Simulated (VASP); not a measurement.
# HfSiO4 (I4_1/amd) in VASP: a series of runs

The runs below take HfSiO4 through relaxation of cell and atoms, with PBE.

Everything below comes from runs of VASP 6.6.1. Logs are shortened: lines on timing, memory, paths and dates and some standing lists are left out, and cuts for length are marked.

**1. The structure**

The structure is tetragonal, space group I4_1/amd (No. 141). Conventional cell: a = 6.573 Å, b = 6.573 Å, c = 5.963 Å, α = 90.00°, β = 90.00°, γ = 90.00°. Hf (site symmetry -4m2) is surrounded by 8 O at 2.11 to 2.26 Å. Si (site symmetry -4m2) is surrounded by 4 O at 1.62 Å. Around O (site symmetry m) lie 1 Si at 1.62 Å.

**2. Relaxation of cell and atoms, PBE**

INCAR reads:

```
  PREC = Accurate
  ENCUT = 520
  EDIFF = 1E-6
  ISMEAR = 0
  SIGMA = 0.03
  LREAL = F
  LASPH = T
  NELM = 120
  ALGO = Normal
  ISIF = 3
  LWAVE = F
  LCHARG = F
  GGA = PE
  IBRION = 2
  NSW = 90
  EDIFFG = -0.01
  KPAR = 4
```

KPOINTS reads:

```
regular mesh
0
Gamma
  6 6 6
```

POSCAR reads:

```
HfSiO4
1.0
   -3.2862501100      3.2862501100      2.9816000500
    3.2862501100     -3.2862501100      2.9816000500
    3.2862501100      3.2862501100     -2.9816000500
Hf Si O
2 2 8
Direct
    0.7500000000      0.2500000000      0.5000000000
    0.0000000000      0.0000000000      0.0000000000
    0.2500000000      0.7500000000      0.5000000000
    0.5000000000      0.5000000000      0.0000000000
    0.1353000000      0.3197999800      0.8155000200
    0.0697999800      0.7542999700      0.6844999800
    0.5042999700      0.3197999800      0.1844999800
    0.0697999800      0.3853000000      0.3155000200
    0.6147000000      0.9302000200      0.6844999800
    0.6802000200      0.8647000000      0.1844999800
    0.2457000300      0.9302000200      0.3155000200
    0.6802000200      0.4957000300      0.8155000200
```

Potentials or basis: VASP PAW PBE potentials, release 64 (Hf_pv, Si, O).

The run is started by

```console
> cat potpaw_PBE.64/Hf_pv/POTCAR potpaw_PBE.64/Si/POTCAR potpaw_PBE.64/O/POTCAR > POTCAR
> mpirun -np 4 vasp_std > vasp.out
```

OUTCAR:

```text
PREC = Accurate
   ENCUT = 520
   EDIFF = 1E-6
   ISMEAR = 0
   LREAL = F
   LASPH = T
   NELM = 120
   ISIF = 3
   GGA = PE
   IBRION = 2
   NSW = 90
   EDIFFG = -0.01

 ion  position               nearest neighbor table
   1  0.750  0.250  0.500-   7 2.11  12 2.11  10 2.11   5 2.11   8 2.26   9 2.26   6 2.26  11 2.26
                             3 2.98   3 2.98   2 3.61   2 3.61   2 3.61   2 3.61
   2  0.000  0.000  0.000-   6 2.11  11 2.11   9 2.11   8 2.11  10 2.26   5 2.26   7 2.26  12 2.26
                             4 2.98   4 2.98   1 3.61   1 3.61   1 3.61   1 3.61
   3  0.250  0.750  0.500-   8 1.62   9 1.62   6 1.62  11 1.62   1 2.98   1 2.98
   4  0.500  0.500  0.000-   5 1.62  10 1.62   7 1.62  12 1.62   2 2.98   2 2.98
   5  0.135  0.320  0.816-   4 1.62   1 2.11   2 2.26
   6  0.070  0.754  0.684-   3 1.62   2 2.11   1 2.26
   7  0.504  0.320  0.184-   4 1.62   1 2.11   2 2.26
   8  0.070  0.385  0.316-   3 1.62   2 2.11   1 2.26
   9  0.615  0.930  0.684-   3 1.62   2 2.11   1 2.26
  10  0.680  0.865  0.184-   4 1.62   1 2.11   2 2.26
  11  0.246  0.930  0.316-   3 1.62   2 2.11   1 2.26
  12  0.680  0.496  0.816-   4 1.62   1 2.11   2 2.26

  LATTYP: Found a body centered tetragonal cell.
 ALAT       =     6.5725002200
 C/A-ratio  =     0.9072955345

  Lattice vectors:

 A1 = (  -3.2862501100,   3.2862501100,   2.9816000500)
 A2 = (   3.2862501100,  -3.2862501100,   2.9816000500)
 A3 = (   3.2862501100,   3.2862501100,  -2.9816000500)

Analysis of symmetry for initial positions (statically):
=====================================================================
 Subroutine PRICEL returns:
 Original cell was already a primitive cell.

 Routine SETGRP: Setting up the symmetry group for a
 body centered tetragonal supercell.

 Subroutine GETGRP returns: Found 16 space group operations
 (whereof  8 operations were pure point group operations)
 out of a pool of 16 trial point group operations.

The static configuration has the point symmetry D_2d.
 The point group associated with its full space group is D_4h.

Analysis of symmetry for dynamics (positions and initial velocities):
=====================================================================
 Subroutine PRICEL returns:
 Original cell was already a primitive cell.

 Routine SETGRP: Setting up the symmetry group for a
 body centered tetragonal supercell.

 Subroutine GETGRP returns: Found 16 space group operations
 (whereof  8 operations were pure point group operations)
 out of a pool of 16 trial point group operations.

The dynamic configuration has the point symmetry D_2d.
 The point group associated with its full space group is D_4h.

[... 131 lines left out ...]
   EMIN   =  10.00;   EMAX   =-10.00  energy-range for DOS
   EFERMI =   0.00;   METHOD = LEGACY
   ISMEAR =     0;   SIGMA  =   0.03  broadening in eV -4-tet -1-fermi 0-gaus
   EFERMI_NEDOS =   21; number of points for ismear=-14 and -15
   IALGO  =     38    algorithm
   IMIX   =      4    mixing-type and parameters
     AMIX     =   0.40;   BMIX     =  1.00
     AMIX_MAG =   1.60;   BMIX_MAG =  1.00
  volume/ion in A,a.u.               =      10.73        72.43
  Fermi-wavevector in a.u.,A,eV,Ry     =   1.373122  2.594825 25.653300  1.885464
  Thomas-Fermi vector in A             =   2.498668
   LORBIT       =      0    0 simple, 1 ext, 2 COOP (PROOUT), +10 PAW based schemes
   GGA     = PE    functional components
   LHFCALC =     F    Hartree Fock is set to
   AEXX    =    0.0000 exact exchange contribution
   IVDW    =     0    specifies the selected vdW correction
   LEPSILON=     F    determine dielectric tensor
   LRPA    =     F    only Hartree local field effects (RPA)
 conjugate gradient relaxation of ions
 non-spin polarized calculation
 Gauss-broadening in eV      SIGMA  =   0.03
  energy-cutoff  :      520.00
  volume of cell :      128.80
 maximum number of plane-waves:      3484
 NGX is ok and might be reduce to    42
   NGX = 21   NGY = 21   NGZ = 21

--------------------------------------- Ionic step        1  -------------------------------------------

 number of electron      76.0000001 magnetization

 Free energy of the ion-electron system (eV)
  ---------------------------------------------------
  ext. energy  EPLUGINS =         0.00000000
  ---------------------------------------------------
  free energy    TOTEN  =      -108.59766572 eV

  energy without entropy =     -108.59766572  energy(sigma->0) =     -108.59766572

------------------------ aborting loop because EDIFF is reached ----------------------------------------

  FORCE on cell =-STRESS in cart. coord.  units (eV):
  Direction    XX          YY          ZZ          XY          YZ          ZX
  --------------------------------------------------------------------------------------
  -------------------------------------------------------------------------------------
  Total        4.3583822      4.3583822      5.2880823      0.0000000     -0.0000000      0.0000000
  in kB       54.2157268     54.2157268     65.7806531      0.0000000     -0.0000000      0.0000000
  external PRESSURE =      58.0707022 kB  Pullay stress =       0.0000000 kB
[... 355 lines left out ...]
--------------------------------------- Ionic step        9  -------------------------------------------

 number of electron      76.0000013 magnetization

 Free energy of the ion-electron system (eV)
  ---------------------------------------------------
  ext. energy  EPLUGINS =         0.00000000
  ---------------------------------------------------
  free energy    TOTEN  =      -108.66160156 eV

  energy without entropy =     -108.66160156  energy(sigma->0) =     -108.66160156

 E-fermi :   3.3221     XC(G=0): -10.9876

 val. band max:        3.1313383131   @ k =   0.0000   0.0000   0.0000
 cond. band min:       8.4689998294   @ k =   0.3333   0.3333   0.1667
 fundamental gap:      5.3376615163
 Fermi energy:         3.3221195185

 k-point     1 :       0.0000    0.0000    0.0000
  band No.  band energies     occupation
      1     -26.2646      2.00000
      2     -26.2646      2.00000
      3     -26.1989      2.00000
      4     -26.1891      2.00000
      5     -26.1008      2.00000
      6     -26.1008      2.00000
[... 1141 lines left out ...]
     44      10.2087      0.00000
     45      10.8855      0.00000

 [... further k-points ...]

------------------------ aborting loop because EDIFF is reached ----------------------------------------

  FORCE on cell =-STRESS in cart. coord.  units (eV):
  Direction    XX          YY          ZZ          XY          YZ          ZX
  --------------------------------------------------------------------------------------
  -------------------------------------------------------------------------------------
  Total        0.0431111      0.0431111      0.0214450      0.0000000      0.0000000      0.0000000
  in kB        0.5248492      0.5248492      0.2610783      0.0000000      0.0000000      0.0000000
  external PRESSURE =       0.4369255 kB  Pullay stress =       0.0000000 kB
[... 27 lines left out ...]
  FREE ENERGIE OF THE ION-ELECTRON SYSTEM (eV)
  ---------------------------------------------------
  free  energy   TOTEN  =      -108.6616015578 eV

  energy  without entropy=     -108.6616015578  energy(sigma->0) =     -108.66160156

 reached required accuracy - stopping structural energy minimisation
```

CONTCAR:

```text
HfSiO4
   1.00000000000000
    -3.3099394056391440    3.3099394056391440    3.0030662898797780
     3.3099394056391440   -3.3099394056391440    3.0030662898797780
     3.3099394056391440    3.3099394056391440   -3.0030662898797780
  Hf              Si              O
     2     2     8
Direct
     0.7500000000000000    0.2500000000000000    0.5000000000000000
     0.0000000000000000    0.0000000000000000    0.0000000000000000
     0.2500000000000000    0.7500000000000000    0.5000000000000000
     0.5000000000000000    0.5000000000000000    0.0000000000000000
     0.1336517729100020    0.3184159310277994    0.8152358418822027
     0.0684159310277993    0.7531800991455976    0.6847641581177973
     0.5031800991455976    0.3184159310277994    0.1847641581177973
     0.0684159310277993    0.3836517729100020    0.3152358418822027
     0.6163482270899979    0.9315840689722008    0.6847641581177973
     0.6815840689722008    0.8663482270899979    0.1847641581177973
     0.2468199008544025    0.9315840689722008    0.3152358418822027
     0.6815840689722008    0.4968199008544025    0.8152358418822027

  0.00000000E+00  0.00000000E+00  0.00000000E+00
  0.00000000E+00  0.00000000E+00  0.00000000E+00
  0.00000000E+00  0.00000000E+00  0.00000000E+00
  0.00000000E+00  0.00000000E+00  0.00000000E+00
  0.00000000E+00  0.00000000E+00  0.00000000E+00
  0.00000000E+00  0.00000000E+00  0.00000000E+00
  0.00000000E+00  0.00000000E+00  0.00000000E+00
  0.00000000E+00  0.00000000E+00  0.00000000E+00
  0.00000000E+00  0.00000000E+00  0.00000000E+00
  0.00000000E+00  0.00000000E+00  0.00000000E+00
  0.00000000E+00  0.00000000E+00  0.00000000E+00
  0.00000000E+00  0.00000000E+00  0.00000000E+00
```

It took 4.4 min on 4 MPI ranks of Intel Xeon Platinum 8259CL at 2.50GHz (Skylake/Cascade Lake), shared host; peak memory 0.36 GiB.

Results:

- Free energy: -108.6616 eV
- Relaxed volume: 10.97 Å³/atom
- Relaxed cell: a = 5.561 Å, b = 5.561 Å, c = 5.561 Å, α = 106.95°, β = 106.95°, γ = 114.64°
- Space group after relaxing (to 0.05 Å): I4_1/amd (No. 141)
- Energy gained by relaxing: 5.3 meV/atom
- Ionic steps: 9
- Pressure after relaxing: 0.0 GPa
- Largest force after relaxing: 0.004 eV/Å
- Band gap on the k mesh: 5.34 eV, indirect (least direct gap 5.68 eV)

Forces on the atoms (eV/Å):
```
Hf   0.000  0.000  0.000
Hf   0.000  0.000  0.000
Si   0.000  0.000  0.000
Si   0.000  0.000  0.000
O    0.000  0.002 -0.003
O   -0.002  0.000 -0.003
O    0.000 -0.002 -0.003
O    0.002  0.000 -0.003
O    0.000 -0.002  0.003
O   -0.002  0.000  0.003
O    0.000  0.002  0.003
O    0.002  0.000  0.003
```

Step by step:
```tsv
step	energy change (eV)	largest force (eV/Å)	pressure (GPa)	volume (Å³)
1	0.0000	0.5300	5.81	128.80
2	0.1640	1.1627	-8.80	136.19
3	-0.0611	0.1245	0.38	131.24
4	-0.0612	0.1134	0.48	131.19
5	-0.0627	0.0772	-0.29	131.83
6	-0.0632	0.0432	-0.09	131.62
7	-0.0632	0.0421	-0.05	131.61
8	-0.0637	0.0246	-0.01	131.61
9	-0.0639	0.0038	0.04	131.60
```

Final structure:
```yaml
crystal:
  lattice:
    - [-3.30994, 3.30994, 3.00307]
    - [3.30994, -3.30994, 3.00307]
    - [3.30994, 3.30994, -3.00307]
  atoms:
    - { symbol: Hf, position: [0.75000, 0.25000, 0.50000] }
    - { symbol: Hf, position: [0.00000, 0.00000, 0.00000] }
    - { symbol: Si, position: [0.25000, 0.75000, 0.50000] }
    - { symbol: Si, position: [0.50000, 0.50000, 0.00000] }
    - { symbol: O, position: [0.13365, 0.31842, 0.81524] }
    - { symbol: O, position: [0.06842, 0.75318, 0.68476] }
    - { symbol: O, position: [0.50318, 0.31842, 0.18476] }
    - { symbol: O, position: [0.06842, 0.38365, 0.31524] }
    - { symbol: O, position: [0.61635, 0.93158, 0.68476] }
    - { symbol: O, position: [0.68158, 0.86635, 0.18476] }
    - { symbol: O, position: [0.24682, 0.93158, 0.31524] }
    - { symbol: O, position: [0.68158, 0.49682, 0.81524] }
```

Caveat: spin-orbit coupling is left out, which moves the levels of the heavy elements. Zero-point motion and thermal expansion aren't in these numbers.

**3. Relaxation of cell and atoms, PBE**

This run uses another cell than the first one, of 10.97 Å³/atom, 1.022 times its volume.

INCAR reads:

```
  PREC = Accurate
  ENCUT = 520
  EDIFF = 1E-7
  ISMEAR = 0
  SIGMA = 0.03
  LREAL = F
  LASPH = T
  NELM = 120
  ALGO = Normal
  ISIF = 3
  LWAVE = F
  LCHARG = F
  GGA = PE
  IBRION = 2
  NSW = 60
  EDIFFG = -0.005
  POTIM = 0.3
  KPAR = 4
```

KPOINTS is that of step 2.

POSCAR reads:

```
HfSiO4                                  
1.0
   -3.3099394056      3.3099394056      3.0030662899
    3.3099394056     -3.3099394056      3.0030662899
    3.3099394056      3.3099394056     -3.0030662899
  Hf              Si              O             
     2     2     8
Direct
     0.7500000000000000    0.2500000000000000    0.5000000000000000
     0.0000000000000000    0.0000000000000000    0.0000000000000000
     0.2500000000000000    0.7500000000000000    0.5000000000000000
     0.5000000000000000    0.5000000000000000    0.0000000000000000
     0.1336517729100020    0.3184159310277994    0.8152358418822027
     0.0684159310277993    0.7531800991455976    0.6847641581177973
     0.5031800991455976    0.3184159310277994    0.1847641581177973
     0.0684159310277993    0.3836517729100020    0.3152358418822027
     0.6163482270899979    0.9315840689722008    0.6847641581177973
     0.6815840689722008    0.8663482270899979    0.1847641581177973
     0.2468199008544025    0.9315840689722008    0.3152358418822027
     0.6815840689722008    0.4968199008544025    0.8152358418822027
```

Potentials or basis: VASP PAW PBE potentials, release 64 (Hf_pv, Si, O).

The run is started by

```console
> cat potpaw_PBE.64/Hf_pv/POTCAR potpaw_PBE.64/Si/POTCAR potpaw_PBE.64/O/POTCAR > POTCAR
> mpirun -np 4 vasp_std > vasp.out
```

OUTCAR:

```text
PREC = Accurate
   ENCUT = 520
   EDIFF = 1E-7
   ISMEAR = 0
   LREAL = F
   LASPH = T
   NELM = 120
   ISIF = 3
   GGA = PE
   IBRION = 2
   NSW = 60
   EDIFFG = -0.005
   POTIM = 0.3

 ion  position               nearest neighbor table
   1  0.750  0.250  0.500-   7 2.13  12 2.13  10 2.13   5 2.13   8 2.27   9 2.27   6 2.27  11 2.27
                             3 3.00   3 3.00   2 3.63   2 3.63   2 3.63   2 3.63
   2  0.000  0.000  0.000-   6 2.13  11 2.13   9 2.13   8 2.13  10 2.27   5 2.27   7 2.27  12 2.27
[... 1394 lines left out ...]
  energy-cutoff  :      520.00
  volume of cell :      131.60
      direct lattice vectors                 reciprocal lattice vectors
    -3.309939406  3.309939406  3.003066290     0.000000000  0.151060167  0.166496491
     3.309939406 -3.309939406  3.003066290     0.151060167  0.000000000  0.166496491
     3.309939406  3.309939406 -3.003066290     0.151060167  0.151060167  0.000000000

 POSITION                                       TOTAL-FORCE (eV/Angst)
 -----------------------------------------------------------------------------------
     -0.00000      3.30994      1.50153        -0.000000      0.000000      0.000000
      0.00000      0.00000      0.00000        -0.000000      0.000000      0.000000
      3.30994     -0.00000      1.50153        -0.000000      0.000000      0.000000
      0.00000      0.00000      3.00307        -0.000000      0.000000      0.000000
      3.30994      2.08682     -1.09062        -0.000000      0.002155     -0.003257
      4.53306     -0.00000      0.41092        -0.002155      0.000000     -0.003257
     -0.00000      1.22312      1.91245         0.000000     -0.002155     -0.003257
      2.08682      0.00000      0.41092         0.002155      0.000000     -0.003257
      3.30994      1.22312      2.59215        -0.000000     -0.002155      0.003257
      1.22312     -0.00000      4.09368        -0.002155      0.000000      0.003257
      3.30994     -1.22312      2.59215        -0.000000      0.002155      0.003257
      2.08682      3.30994      1.09062         0.002155     -0.000000      0.003257
 -----------------------------------------------------------------------------------
    total drift:                               -0.000000     -0.000000      0.000000

  FREE ENERGIE OF THE ION-ELECTRON SYSTEM (eV)
  ---------------------------------------------------
  free  energy   TOTEN  =      -108.6659624951 eV

  energy  without entropy=     -108.6659624951  energy(sigma->0) =     -108.66596250

 reached required accuracy - stopping structural energy minimisation
```

OSZICAR:

```text
N       E                     dE             d eps       ncg     rms          rms(c)
DAV:   1     0.499999035173E+03    0.50000E+03   -0.43110E+04  2700   0.165E+03
DAV:   2    -0.958365252289E+02   -0.59584E+03   -0.58502E+03  3428   0.397E+02
DAV:   3    -0.125176531425E+03   -0.29340E+02   -0.29263E+02  3128   0.889E+01
DAV:   4    -0.125588043024E+03   -0.41151E+00   -0.41084E+00  3448   0.113E+01
DAV:   5    -0.125594413476E+03   -0.63705E-02   -0.63660E-02  3286   0.130E+00    0.695E+01
DAV:   6    -0.108673968590E+03    0.16920E+02   -0.83511E+01  3220   0.412E+01    0.582E+01
DAV:   7    -0.108688945697E+03   -0.14977E-01   -0.42544E+00  3392   0.957E+00    0.404E+01
DAV:   8    -0.108709626532E+03   -0.20681E-01   -0.67210E-01  3262   0.485E+00    0.981E+00
DAV:   9    -0.108665960566E+03    0.43666E-01   -0.24540E-01  3214   0.251E+00    0.207E+00
DAV:  10    -0.108665934017E+03    0.26549E-04   -0.13250E-02  3475   0.629E-01    0.454E-01
DAV:  11    -0.108665831766E+03    0.10225E-03   -0.12950E-03  3315   0.192E-01    0.115E-01
DAV:  12    -0.108665930087E+03   -0.98321E-04   -0.10889E-04  3411   0.547E-02    0.423E-02
DAV:  13    -0.108665962001E+03   -0.31913E-04   -0.46717E-05  3299   0.365E-02    0.323E-02
DAV:  14    -0.108665962226E+03   -0.22504E-06   -0.32587E-06  3563   0.910E-03    0.613E-03
DAV:  15    -0.108665962473E+03   -0.24708E-06   -0.62061E-07  2976   0.437E-03    0.229E-03
DAV:  16    -0.108665962495E+03   -0.22284E-07   -0.30976E-08  1891   0.979E-04
   1 F= -.10866596E+03 E0= -.10866596E+03  d E =-.108666E+03
```

Run time: 70 s. Hardware: 4 MPI ranks of Intel Xeon Platinum 8259CL at 2.50GHz (Skylake/Cascade Lake), shared host; peak memory 0.35 GiB.

Results:

```
Free energy                  : -108.6660 eV
Pressure after relaxing      : 0.1 GPa
Largest force after relaxing : 0.004 eV/Å
Band gap on the k mesh       : 5.34 eV, indirect (least direct gap 5.68 eV)
```

Forces on the atoms (eV/Å):
```
Hf   0.000  0.000  0.000
Hf   0.000  0.000  0.000
Si   0.000  0.000  0.000
Si   0.000  0.000  0.000
O    0.000  0.002 -0.003
O   -0.002  0.000 -0.003
O    0.000 -0.002 -0.003
O    0.002  0.000 -0.003
O    0.000 -0.002  0.003
O   -0.002  0.000  0.003
O    0.000  0.002  0.003
O    0.002  0.000  0.003
```

Final structure:
```cif
data_structure
_symmetry_space_group_name_H-M 'P 1'
_symmetry_Int_Tables_number 1
_cell_length_a 5.5615
_cell_length_b 5.5615
_cell_length_c 5.5615
_cell_angle_alpha 106.952
_cell_angle_beta 106.952
_cell_angle_gamma 114.636
_cell_volume 131.60
loop_
_atom_site_label
_atom_site_type_symbol
_atom_site_fract_x
_atom_site_fract_y
_atom_site_fract_z
_atom_site_occupancy
Hf1 Hf 0.75000 0.25000 0.50000 1
Hf2 Hf 0.00000 0.00000 0.00000 1
Si1 Si 0.25000 0.75000 0.50000 1
Si2 Si 0.50000 0.50000 0.00000 1
O1 O 0.13365 0.31842 0.81524 1
O2 O 0.06842 0.75318 0.68476 1
O3 O 0.50318 0.31842 0.18476 1
O4 O 0.06842 0.38365 0.31524 1
O5 O 0.61635 0.93158 0.68476 1
O6 O 0.68158 0.86635 0.18476 1
O7 O 0.24682 0.93158 0.31524 1
O8 O 0.68158 0.49682 0.81524 1
```

Levels at points of the mesh, in eV from the valence-band top:
```
           k point  band 35  band 36  band 37  band 38  band 39  band 40  band 41  band 42
(0.00, 0.00, 0.00)    -0.58    -0.58    -0.53     0.00     5.69     6.00     6.01     6.11
(0.50, 0.00, 0.00)    -0.94    -0.80    -0.25    -0.21     5.59     5.74     6.47     6.63
(0.50, 0.50, 0.00)    -0.90    -0.90    -0.59    -0.59     5.34     5.34     6.42     6.42
(0.50, 0.50, 0.50)    -1.08    -1.08    -0.88    -0.88     6.16     6.16     6.45     6.45
```

Caveat: the relaxation stopped at its first step, so nothing moved; spin-orbit coupling is left out, which moves the levels of the heavy elements.
